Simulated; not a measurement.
# Notes on ScCuS2

```xyz
8
Lattice="1.8573 3.2170 0.0000 5.5720 -3.2170 0.0000 0.0000 0.0000 6.0676" Properties=species:S:1:pos:R:3 pbc="T T T"
S     1.8572   -1.0722    4.7085
S     5.5719   -1.0722    4.7085
S     3.7149   -2.1448    1.5424
S     1.8575    1.0722    1.5424
Cu    1.8572   -1.0722    2.5035
Cu    5.5719   -1.0722    2.5035
Sc    0.0000    0.0000    0.0000
Sc    3.7147    0.0000    0.0000
```

Method: r2SCAN, with U = 3.17 eV and J = 0.53 eV on Cu d (all-electron-ortho-atomic projectors), collinear spin; PAW, plane waves to 500 eV, 5×3×3 Γ-centred mesh, fermi-dirac occupations (width 0.0857 eV), atoms fixed.

The state carries no moments; the state need not be the lowest.

**Charges.** Bader charges in e: Sc +1.85, Cu +0.53, S -1.19. In the mean Sc gives up most and S takes most.
**Contacts.** S–Cu at 2.21 Å: least valence density 0.59 e/Å³ and ELF 0.33 there. S–Sc at 2.54 Å: least valence density 0.36 e/Å³ and ELF 0.23 there. Both are smooth PAW fields, read partly inside the augmentation spheres.
**Stress.** The pressure is 0.9 GPa (compression positive), so with the atoms held at these fractions the cell would first expand.
**Electronic structure.** The gap is 1.32 eV, indirect or between spins (the least direct gap found is 1.61 eV).
**Forces.** The largest is on Cu5 (and as large on other atoms): 0.34 eV/Å, components (0.00, 0.00, -0.34). It makes 180° with the line to a nearest neighbour, S1 at 2.20 Å, pointing away from it.

Origin: a database entry at a rescaled volume. Caveats: the input typed no starting moments.

The run behind this (8 atoms in its input) took 3.2 min of wall time on one thread (processor not recorded). The program was a development build.
